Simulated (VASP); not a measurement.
# Ni2P (P-62m) in VASP: single point with PBE

Aim: the single point of Ni2P with PBE.

Program: VASP 6.6.1. These are calculated values, not measurements. Logs are shortened: lines on timing, memory, paths and dates and some standing lists are left out, and cuts for length are marked.

## 1. Starting point

It takes space group P-62m (No. 189, hexagonal). The conventional cell has a = 5.872 Å, b = 5.872 Å, c = 3.378 Å, α = 90.00°, β = 90.00°, γ = 120.00°. Around Ni (site symmetry m2m) lie 5 P at 2.34 to 2.47 Å and 6 Ni at 2.62 to 2.66 Å. Around Ni (site symmetry m2m) lie 4 P at 2.21 to 2.28 Å. Around P (site symmetry -6) lie 9 Ni at 2.21 to 2.47 Å. P (site symmetry -62m) is surrounded by 9 Ni at 2.28 to 2.34 Å.

## 2. Single point, PBE

Input file INCAR:

```
  ALGO = Fast
  EDIFF = 1E-6
  ENCUT = 520
  GGA = PE
  ISIF = 2
  ISMEAR = 0
  LASPH = True
  LCHARG = False
  LREAL = False
  LWAVE = False
  NBANDS = 48
  NELM = 100
  PREC = Accurate
  SIGMA = 0.1
```

Input file KPOINTS:

```
k-points
0
Gamma
  9 9 10
```

Input file POSCAR:

```
Ni2P
1.0
    5.8715156582      0.0000000000      0.0000000000
   -2.9357578291      5.0848817187      0.0000000000
    0.0000000000      0.0000000000      3.3776891018
Ni P
6 3
Direct
    0.3988779160      0.0000000000      0.5000000000
    0.6011220840      0.6011220840      0.5000000000
    0.0000000000      0.3988779160      0.5000000000
    0.7403404174      0.0000000000      0.0000000000
    0.2596595826      0.2596595826      0.0000000000
    0.0000000000      0.7403404174      0.0000000000
    0.3333333333      0.6666666667      0.0000000000
    0.6666666667      0.3333333333      0.0000000000
    0.0000000000      0.0000000000      0.5000000000
```

Potentials or basis: VASP PAW PBE potentials, release 64 (Ni, P).

Launch:

```bash
$ cat potpaw_PBE.64/Ni/POTCAR potpaw_PBE.64/P/POTCAR > POTCAR
$ mpirun -np 1 vasp_std > vasp.out
```

OUTCAR:

```text
EDIFF = 1E-6
   ENCUT = 520
   GGA = PE
   ISIF = 2
   ISMEAR = 0
   LASPH = True
   LREAL = False
   NELM = 100
   PREC = Accurate

 ion  position               nearest neighbor table
   1  0.399  0.000  0.500-   9 2.34   7 2.47   7 2.47   8 2.47   8 2.47   4 2.62   4 2.62   5 2.66
                             6 2.66   5 2.66   6 2.66
   2  0.601  0.601  0.500-   9 2.34   8 2.47   8 2.47   7 2.47   7 2.47   5 2.62   5 2.62   4 2.66
                             4 2.66   6 2.66   6 2.66
   3  0.000  0.399  0.500-   9 2.34   8 2.47   8 2.47   7 2.47   7 2.47   6 2.62   6 2.62   4 2.66
                             4 2.66   5 2.66   5 2.66
   4  0.740  0.000  0.000-   8 2.21   7 2.21   9 2.28   9 2.28   1 2.62   1 2.62   6 2.64   5 2.64
                             2 2.66   2 2.66   3 2.66   3 2.66
   5  0.260  0.260  0.000-   7 2.21   8 2.21   9 2.28   9 2.28   2 2.62   2 2.62   6 2.64   4 2.64
                             1 2.66   1 2.66   3 2.66   3 2.66
   6  0.000  0.740  0.000-   7 2.21   8 2.21   9 2.28   9 2.28   3 2.62   3 2.62   5 2.64   4 2.64
                             1 2.66   1 2.66   2 2.66   2 2.66
   7  0.333  0.667  0.000-   6 2.21   4 2.21   5 2.21   1 2.47   1 2.47   3 2.47   3 2.47   2 2.47
                             2 2.47
   8  0.667  0.333  0.000-   4 2.21   6 2.21   5 2.21   3 2.47   3 2.47   1 2.47   1 2.47   2 2.47
                             2 2.47
   9  0.000  0.000  0.500-   5 2.28   6 2.28   5 2.28   6 2.28   4 2.28   4 2.28   2 2.34   3 2.34
                             1 2.34

  LATTYP: Found a hexagonal cell.
 ALAT       =     5.8715156582
 C/A-ratio  =     0.5752669836

  Lattice vectors:

 A1 = (   5.8715156582,   0.0000000000,   0.0000000000)
 A2 = (  -2.9357578291,   5.0848817187,   0.0000000000)
 A3 = (   0.0000000000,   0.0000000000,   3.3776891018)

Analysis of symmetry for initial positions (statically):
=====================================================================
 Subroutine PRICEL returns:
 Original cell was already a primitive cell.

 Routine SETGRP: Setting up the symmetry group for a
 hexagonal supercell.

 Subroutine GETGRP returns: Found 12 space group operations
 (whereof 12 operations were pure point group operations)
 out of a pool of 24 trial point group operations.

The static configuration has the point symmetry D_3h.

Analysis of symmetry for dynamics (positions and initial velocities):
=====================================================================
 Subroutine PRICEL returns:
 Original cell was already a primitive cell.

 Routine SETGRP: Setting up the symmetry group for a
 hexagonal supercell.

 Subroutine GETGRP returns: Found 12 space group operations
 (whereof 12 operations were pure point group operations)
 out of a pool of 24 trial point group operations.

The dynamic configuration has the point symmetry D_3h.

 Subroutine INISYM returns: Found 12 space group operations
 (whereof 12 operations are pure point group operations),
 and found     1 'primitive' translations

----------------------------------------------------------------------------------------

                                     Primitive cell

  volume of cell :     100.8442

  direct lattice vectors                    reciprocal lattice vectors
     5.871515658  0.000000000  0.000000000     0.170313776  0.098330704  0.000000000
    -2.935757829  5.084881719  0.000000000     0.000000000  0.196661408  0.000000000
     0.000000000  0.000000000  3.377689102     0.000000000  0.000000000  0.296060404

  length of vectors
     5.871515658  5.871515658  3.377689102     0.196661408  0.196661408  0.296060404

  position of ions in fractional coordinates (direct lattice)
     0.398877916  0.000000000  0.500000000
     0.601122084  0.601122084  0.500000000
     0.000000000  0.398877916  0.500000000
     0.740340417  0.000000000  0.000000000
     0.259659583  0.259659583  0.000000000
     0.000000000  0.740340417  0.000000000
     0.333333333  0.666666667  0.000000000
     0.666666667  0.333333333  0.000000000
     0.000000000  0.000000000  0.500000000

  ion indices of the primitive-cell ions
   primitive index   ion index
                 1           1
                 2           2
                 3           3
                 4           4
                 5           5
                 6           6
                 7           7
                 8           8
                 9           9

----------------------------------------------------------------------------------------

 KPOINTS: k-points

Automatic generation of k-mesh.
 Grid dimensions read from file:
 generate k-points for:    9    9   10

 Generating k-lattice:

  Cartesian coordinates                     Fractional coordinates (reciprocal lattice)
     0.018923753  0.010925634  0.000000000     0.111111111  0.000000000  0.000000000
     0.000000000  0.021851268  0.000000000     0.000000000  0.111111111  0.000000000
     0.000000000  0.000000000  0.029606040     0.000000000  0.000000000  0.100000000

  Length of vectors
     0.021851268  0.021851268  0.029606040

  Shift w.r.t. Gamma in fractional coordinates (k-lattice)
     0.000000000  0.000000000  0.000000000

 Subroutine IBZKPT returns following result:
 ===========================================

 Found     72 irreducible k-points:

 Following reciprocal coordinates:
            Coordinates               Weight
  0.000000  0.000000  0.000000      1.000000
  0.111111  0.000000  0.000000      6.000000
  0.222222  0.000000  0.000000      6.000000
  0.333333  0.000000  0.000000      6.000000
  0.444444  0.000000  0.000000      6.000000
  0.111111  0.111111  0.000000      6.000000
[... 16 lines left out ...]
  0.333333  0.222222  0.100000     24.000000
  0.333333  0.333333  0.100000      4.000000
 [... further k-points ...]
   k-points           NKPTS =     72   k-points in BZ     NKDIM =     72   number of bands    NBANDS=     48
   number of dos      NEDOS =    301   number of ions     NIONS =      9
   total plane-waves  NPLWV =  64512
   dimension x,y,z NGX =    48 NGY =   48 NGZ =   28
   dimension x,y,z NGXF=    96 NGYF=   96 NGZF=   56
   ions per type =               6   3
   NGX,Y,Z   is equivalent  to a cutoff of  13.59, 13.59, 13.78 a.u.
   NGXF,Y,Z  is equivalent  to a cutoff of  27.18, 27.18, 27.56 a.u.
 SYSTEM =  unknown system
   PREC   = accura    normal or accurate (medium, high low for compatibility)
   ISTART =      0    job   : 0-new  1-cont  2-samecut
   ICHARG =      2    charge: 1-file 2-atom 10-const
   ISPIN  =      1    spin polarized calculation?
   LNONCOLLINEAR =      F non collinear calculations
   LSORBIT =      F    spin-orbit coupling
   LASPH  =      T    aspherical Exc in radial PAW
   ENCUT  =  520.0 eV  38.22 Ry    6.18 a.u.  10.92 10.92  6.28*2*pi/ulx,y,z
   NELM   =    100;   NELMIN=  2; NELMDL= -5     # of ELM steps
   EDIFF  = 0.1E-05   stopping-criterion for ELM
   LREAL  =      F    real-space projection
   EDIFFG = 0.1E-04   stopping-criterion for IOM
   NSW    =      0    number of steps for IOM
   IBRION =     -1    ionic relax: 0-MD 1-quasi-New 2-CG
   NFREE  =      0    steps in history (QN), initial steepest desc. (CG)
   ISIF   =      2    stress and relaxation
   ISYM   =      2    0-nonsym 1-usesym 2-fastsym
   POTIM  = 0.5000    time-step for ionic-motion
   TEBEG  =    0.0;   TEEND  =   0.0 temperature during run
   PSTRESS=    0.0 pullay stress
   NELECT =      75.0000    total number of electrons
   NUPDOWN=      -1.0000    fix difference up-down
   EMIN   =  10.00;   EMAX   =-10.00  energy-range for DOS
   EFERMI =   0.00;   METHOD = LEGACY
   ISMEAR =     0;   SIGMA  =   0.10  broadening in eV -4-tet -1-fermi 0-gaus
   EFERMI_NEDOS =   21; number of points for ismear=-14 and -15
   IALGO  =     68    algorithm
   IMIX   =      4    mixing-type and parameters
     AMIX     =   0.40;   BMIX     =  1.00
     AMIX_MAG =   1.60;   BMIX_MAG =  1.00
  volume/ion in A,a.u.               =      11.20        75.61
  Fermi-wavevector in a.u.,A,eV,Ry     =   1.483241  2.802919 29.932862  2.200003
  Thomas-Fermi vector in A             =   2.596927
   LORBIT       =      0    0 simple, 1 ext, 2 COOP (PROOUT), +10 PAW based schemes
   GGA     = PE    functional components
   LHFCALC =     F    Hartree Fock is set to
   AEXX    =    0.0000 exact exchange contribution
   IVDW    =     0    specifies the selected vdW correction
   LEPSILON=     F    determine dielectric tensor
   LRPA    =     F    only Hartree local field effects (RPA)
 non-spin polarized calculation
 RMM-DIIS sequential band-by-band and
 Gauss-broadening in eV      SIGMA  =   0.10
  energy-cutoff  :      520.00
  volume of cell :      100.84
 maximum number of plane-waves:      2737
 NGX is ok and might be reduce to    48
   NGX = 21   NGY = 21   NGZ = 13

 number of electron      75.0000027 magnetization

 Free energy of the ion-electron system (eV)
  ---------------------------------------------------
  ext. energy  EPLUGINS =         0.00000000
  ---------------------------------------------------
  free energy    TOTEN  =       -53.41247014 eV

  energy without entropy =      -53.38123760  energy(sigma->0) =      -53.39685387

 E-fermi :  11.0379     XC(G=0): -12.8694

 val. band max:       11.0364853480   @ k =   0.1111   0.0000   0.4000
 cond. band min:      11.0412735715   @ k =   0.4444   0.1111   0.1000
 fundamental gap:      0.0047882235
 Fermi energy:        11.0379233683

 k-point     1 :       0.0000    0.0000    0.0000
  band No.  band energies     occupation
      1      -3.4875      2.00000
      2      -1.2524      2.00000
      3      -0.6554      2.00000
      4       3.8277      2.00000
      5       3.8277      2.00000
      6       3.9811      2.00000
[... 40 lines left out ...]
     47      16.8574      0.00000
     48      17.5151      0.00000

 k-point     2 :       0.1111    0.0000    0.0000
  band No.  band energies     occupation
      1      -3.4292      2.00000
      2      -1.3031      2.00000
      3      -0.7320      2.00000
      4       3.4649      2.00000
      5       3.5559      2.00000
      6       4.3630      2.00000
[... 40 lines left out ...]
     47      16.9959      0.00000
     48      17.4626      0.00000

 k-point     3 :       0.2222    0.0000    0.0000
  band No.  band energies     occupation
      1      -3.2581      2.00000
      2      -1.4580      2.00000
      3      -0.9265      2.00000
      4       3.1125      2.00000
      5       3.4834      2.00000
      6       4.7034      2.00000
[... 40 lines left out ...]
     47      17.1107      0.00000
     48      17.5773      0.00000

 k-point     4 :       0.3333    0.0000    0.0000
  band No.  band energies     occupation
      1      -2.9873      2.00000
      2      -1.7406      2.00000
      3      -1.1182      2.00000
      4       2.8646      2.00000
      5       3.6597      2.00000
      6       4.7273      2.00000
[... 958 lines left out ...]
     47      16.9632      0.00000
     48      16.9897      0.00000

 k-point    23 :       0.3333    0.2222    0.1000
  band No.  band energies     occupation
      1      -2.4491      2.00000
      2      -1.8953      2.00000
      3      -1.4928      2.00000
      4       3.2807      2.00000
      5       3.7569      2.00000
      6       4.1846      2.00000
[... 40 lines left out ...]
     47      17.0782      0.00000
     48      17.2078      0.00000

 k-point    24 :       0.3333    0.3333    0.1000
  band No.  band energies     occupation
      1      -2.3180      2.00000
      2      -1.7856      2.00000
      3      -1.7856      2.00000
      4       3.6044      2.00000
      5       3.7849      2.00000
      6       3.7849      2.00000
[... 40 lines left out ...]
     47      17.1397      0.00000
     48      17.1502      0.00000

 [... further k-points ...]

------------------------ aborting loop because EDIFF is reached ----------------------------------------

  FORCE on cell =-STRESS in cart. coord.  units (eV):
  Direction    XX          YY          ZZ          XY          YZ          ZX
  --------------------------------------------------------------------------------------
  -------------------------------------------------------------------------------------
  Total        0.0154169      0.0154169     -0.0668835      0.0000000     -0.0000000      0.0000000
  in kB        0.2449387      0.2449387     -1.0626216      0.0000000     -0.0000000      0.0000000
  external PRESSURE =      -0.1909147 kB  Pullay stress =       0.0000000 kB

 VOLUME and BASIS-vectors are now :
 -----------------------------------------------------------------------------
  energy-cutoff  :      520.00
  volume of cell :      100.84
      direct lattice vectors                 reciprocal lattice vectors
     5.871515658  0.000000000  0.000000000     0.170313776  0.098330704  0.000000000
    -2.935757829  5.084881719  0.000000000     0.000000000  0.196661408  0.000000000
     0.000000000  0.000000000  3.377689102     0.000000000  0.000000000  0.296060404

 POSITION                                       TOTAL-FORCE (eV/Angst)
 -----------------------------------------------------------------------------------
      2.34202      0.00000      1.68884         0.010746     -0.000000      0.000000
      1.76475      3.05663      1.68884        -0.005373     -0.009306      0.000000
     -1.17101      2.02825      1.68884        -0.005373      0.009306      0.000000
      4.34692      0.00000      0.00000         0.012672     -0.000000      0.000000
      0.76230      1.32034      0.00000        -0.006336     -0.010974     -0.000000
     -2.17346      3.76454      0.00000        -0.006336      0.010974      0.000000
     -0.00000      3.38992      0.00000         0.000000     -0.000000      0.000000
      2.93576      1.69496      0.00000         0.000000     -0.000000      0.000000
      0.00000      0.00000      1.68884         0.000000     -0.000000      0.000000
 -----------------------------------------------------------------------------------
    total drift:                                0.000001      0.000002     -0.000001

  FREE ENERGIE OF THE ION-ELECTRON SYSTEM (eV)
  ---------------------------------------------------
  free  energy   TOTEN  =       -53.4124701440 eV

  energy  without entropy=      -53.3812375969  energy(sigma->0) =      -53.39685387
```

It took 4.9 min on 1 thread of Intel Xeon Platinum 8488C (Sapphire Rapids), shared host; peak memory 0.41 GiB.

What came out:

| Quantity | Value |
| --- | --- |
| Free energy | -53.4125 eV |
| Pressure | 0.0 GPa |
| Largest force | 0.013 eV/Å |
| Band gap on the k mesh | none (metal or under the smearing width) |

Forces on the atoms (eV/Å):
```
Ni   0.011  0.000  0.000
Ni  -0.005 -0.009  0.000
Ni  -0.005  0.009  0.000
Ni   0.013  0.000  0.000
Ni  -0.006 -0.011  0.000
Ni  -0.006  0.011  0.000
P    0.000  0.000  0.000
P    0.000  0.000  0.000
P    0.000  0.000  0.000
```
